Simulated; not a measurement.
Theory: DFT r2SCAN, scalar-relativistic, plane waves, PAW.

Structure of CaSb2:

```
Ca Sb
1.0
     4.75274    0.00000   -0.14845
     0.00000    4.19717    0.00000
    -2.33067    0.00000    8.89907
Ca Sb
2 4
Direct
  0.43979 0.25000 0.28305
  0.56021 0.75000 0.71695
  0.79974 0.25000 0.01819
  0.20026 0.75000 0.98181
  0.01403 0.25000 0.61342
  0.98597 0.75000 0.38658
```

Cutoff 500 eV; k points 8×8×4 on the computed 6-atom cell (Γ-centred); Gaussian smearing, width 0.10 eV; no spin polarisation.

Levels along Γ–Z–D–B–Γ–A–E–Z–C2–Y2–Γ, in eV from the Fermi level, sorted by energy at each point. Points in fractions of the primitive reciprocal vectors: Γ (0.000 0.000 0.000), Z (0.000 -0.500 0.000), D (0.000 -0.500 -0.500), B (0.000 0.000 -0.500), A (-0.500 0.000 0.000), E (-0.500 -0.500 0.000), C2 (-0.500 -0.500 0.500), Y2 (-0.500 0.000 0.500).
| point | k (1/Å, with 2π) | band 38 | band 39 | band 40 | band 41 | band 42 | band 43 | band 44 |
| --- | --- | --- | --- | --- | --- | --- | --- | --- |
| Γ | 0.000 | -2.32 | -0.74 | -0.02 | 0.56 | 1.32 | 1.42 | 2.03 |
| - | 0.107 | -2.37 | -0.81 | -0.14 | 0.88 | 1.18 | 1.56 | 1.92 |
| - | 0.214 | -2.35 | -1.05 | -0.40 | 1.02 | 1.51 | 1.65 | 1.87 |
| - | 0.321 | -2.24 | -1.39 | -0.63 | 0.85 | 1.44 | 1.60 | 2.15 |
| - | 0.428 | -2.06 | -1.47 | -0.85 | 0.55 | 1.14 | 1.23 | 1.71 |
| - | 0.535 | -1.82 | -1.31 | -1.10 | 0.23 | 0.57 | 0.66 | 1.43 |
| - | 0.642 | -1.55 | -1.38 | -1.18 | 0.05 | 0.10 | 0.22 | 0.83 |
| Z | 0.749 | -1.66 | -1.29 | -1.29 | -0.08 | -0.08 | 0.36 | 0.36 |
| - | 0.799 | -1.67 | -1.38 | -1.38 | -0.09 | -0.09 | 0.47 | 0.47 |
| - | 0.850 | -1.72 | -1.56 | -1.56 | -0.10 | -0.10 | 0.74 | 0.74 |
| - | 0.901 | -1.89 | -1.66 | -1.66 | -0.10 | -0.10 | 1.07 | 1.07 |
| - | 0.952 | -2.02 | -1.70 | -1.70 | -0.10 | -0.10 | 1.41 | 1.41 |
| - | 1.003 | -2.04 | -1.73 | -1.73 | -0.09 | -0.09 | 1.72 | 1.72 |
| - | 1.054 | -2.03 | -1.75 | -1.75 | -0.09 | -0.09 | 1.94 | 1.94 |
| D | 1.105 | -2.03 | -1.76 | -1.76 | -0.09 | -0.09 | 2.02 | 2.02 |
| - | 1.212 | -2.06 | -1.89 | -1.54 | 0.07 | 0.11 | 1.62 | 2.17 |
| - | 1.319 | -2.12 | -1.60 | -1.25 | 0.49 | 0.55 | 1.24 | 2.00 |
| - | 1.425 | -2.08 | -1.06 | -0.97 | 0.87 | 1.04 | 1.06 | 1.90 |
| - | 1.532 | -1.54 | -0.74 | -0.62 | 0.69 | 1.30 | 1.55 | 2.00 |
| - | 1.639 | -1.15 | -0.58 | -0.42 | 0.73 | 1.34 | 1.42 | 2.18 |
| - | 1.746 | -1.06 | -0.60 | -0.48 | 0.98 | 1.03 | 1.40 | 2.14 |
| B | 1.853 | -1.09 | -0.85 | -0.45 | 0.90 | 1.08 | 1.54 | 2.01 |
| - | 1.904 | -1.21 | -0.78 | -0.45 | 0.83 | 1.18 | 1.53 | 1.99 |
| - | 1.955 | -1.42 | -0.70 | -0.41 | 0.75 | 1.33 | 1.49 | 1.94 |
| - | 2.006 | -1.67 | -0.68 | -0.33 | 0.69 | 1.45 | 1.45 | 1.90 |
| - | 2.057 | -1.95 | -0.70 | -0.23 | 0.64 | 1.40 | 1.48 | 1.93 |
| - | 2.107 | -2.24 | -0.72 | -0.12 | 0.60 | 1.35 | 1.46 | 1.98 |
| - | 2.158 | -2.33 | -0.74 | -0.05 | 0.57 | 1.33 | 1.43 | 2.02 |
| Γ | 2.209 | -2.32 | -0.74 | -0.02 | 0.56 | 1.32 | 1.42 | 2.03 |
| - | 2.308 | -2.31 | -0.74 | -0.07 | 0.60 | 1.23 | 1.44 | 2.02 |
| - | 2.406 | -2.27 | -0.88 | -0.13 | 0.68 | 1.03 | 1.53 | 2.05 |
| - | 2.505 | -2.17 | -1.23 | -0.14 | 0.70 | 0.79 | 1.70 | 2.11 |
| - | 2.603 | -1.71 | -1.61 | -0.07 | 0.55 | 0.68 | 1.58 | 1.88 |
| - | 2.701 | -1.81 | -1.13 | 0.08 | 0.31 | 0.61 | 1.31 | 1.47 |
| - | 2.800 | -1.61 | -0.69 | 0.10 | 0.11 | 0.65 | 1.10 | 1.20 |
| A | 2.898 | -1.53 | -0.45 | -0.02 | 0.01 | 0.79 | 0.98 | 1.11 |
| - | 3.005 | -2.10 | -1.05 | 0.29 | 0.47 | 0.58 | 1.20 | 1.59 |
| - | 3.112 | -2.37 | -1.81 | -0.32 | 0.78 | 1.49 | 1.65 | 2.17 |
| - | 3.219 | -2.30 | -2.22 | -0.87 | 0.82 | 1.78 | 2.23 | 2.56 |
| - | 3.326 | -2.55 | -2.06 | -1.28 | 0.78 | 1.63 | 2.52 | 2.53 |
| - | 3.433 | -2.46 | -1.90 | -1.57 | 0.80 | 1.36 | 2.28 | 2.63 |
| - | 3.540 | -2.49 | -1.78 | -1.73 | 0.89 | 1.12 | 2.12 | 2.47 |
| E | 3.647 | -2.74 | -1.75 | -1.75 | 0.98 | 0.98 | 2.21 | 2.21 |
| - | 3.745 | -2.71 | -1.73 | -1.73 | 0.95 | 0.95 | 2.31 | 2.31 |
| - | 3.844 | -2.62 | -1.69 | -1.69 | 0.85 | 0.85 | 2.53 | 2.53 |
| - | 3.942 | -2.46 | -1.61 | -1.61 | 0.73 | 0.73 | 2.57 | 2.57 |
| - | 4.040 | -2.25 | -1.50 | -1.50 | 0.59 | 0.59 | 1.92 | 1.92 |
| - | 4.139 | -2.00 | -1.39 | -1.39 | 0.45 | 0.45 | 1.08 | 1.08 |
| - | 4.237 | -1.77 | -1.32 | -1.32 | 0.24 | 0.24 | 0.44 | 0.44 |
| Z | 4.336 | -1.66 | -1.29 | -1.29 | -0.08 | -0.08 | 0.36 | 0.36 |
| - | 4.433 | -1.76 | -1.34 | -1.34 | 0.27 | 0.27 | 0.44 | 0.44 |
| - | 4.530 | -2.00 | -1.46 | -1.46 | 0.62 | 0.62 | 1.01 | 1.01 |
| - | 4.627 | -2.29 | -1.62 | -1.62 | 0.86 | 0.86 | 1.83 | 1.83 |
| - | 4.724 | -2.57 | -1.79 | -1.79 | 1.08 | 1.08 | 2.58 | 2.58 |
| - | 4.821 | -2.78 | -1.93 | -1.93 | 1.23 | 1.23 | 2.86 | 2.86 |
| - | 4.918 | -2.90 | -2.03 | -2.03 | 1.28 | 1.28 | 2.90 | 2.90 |
| C2 | 5.016 | -2.95 | -2.06 | -2.06 | 1.29 | 1.29 | 2.93 | 2.93 |
| - | 5.122 | -2.70 | -2.21 | -1.75 | 1.23 | 1.37 | 2.58 | 3.13 |
| - | 5.229 | -2.57 | -2.04 | -1.45 | 1.22 | 1.41 | 2.36 | 2.92 |
| - | 5.336 | -2.15 | -1.84 | -1.25 | 1.25 | 1.33 | 2.32 | 2.71 |
| - | 5.443 | -1.77 | -1.56 | -1.15 | 1.13 | 1.21 | 2.34 | 2.52 |
| - | 5.550 | -1.73 | -1.09 | -1.04 | 0.80 | 1.00 | 1.83 | 2.15 |
| - | 5.657 | -1.48 | -0.78 | -0.57 | 0.47 | 0.69 | 1.16 | 1.37 |
| Y2 | 5.764 | -1.58 | -1.01 | 0.16 | 0.52 | 0.53 | 0.63 | 0.76 |
| - | 5.861 | -1.65 | -0.98 | -0.14 | 0.49 | 0.56 | 0.86 | 0.94 |
| - | 5.958 | -1.52 | -0.93 | -0.62 | 0.53 | 0.65 | 1.17 | 1.33 |
| - | 6.056 | -1.34 | -1.23 | -0.70 | 0.66 | 0.69 | 1.45 | 1.82 |
| - | 6.153 | -1.85 | -0.93 | -0.59 | 0.70 | 0.84 | 1.56 | 2.35 |
| - | 6.250 | -2.28 | -0.67 | -0.45 | 0.69 | 1.05 | 1.49 | 2.23 |
| - | 6.347 | -2.31 | -0.69 | -0.16 | 0.62 | 1.24 | 1.43 | 2.07 |
| Γ | 6.444 | -2.32 | -0.74 | -0.02 | 0.56 | 1.32 | 1.42 | 2.03 |

Spin-orbit coupling is left out, which matters for the bands of heavy elements.

Cost: 1 run of about 11 core-minutes, on AMD EPYC (Zen 3) (shared hosts).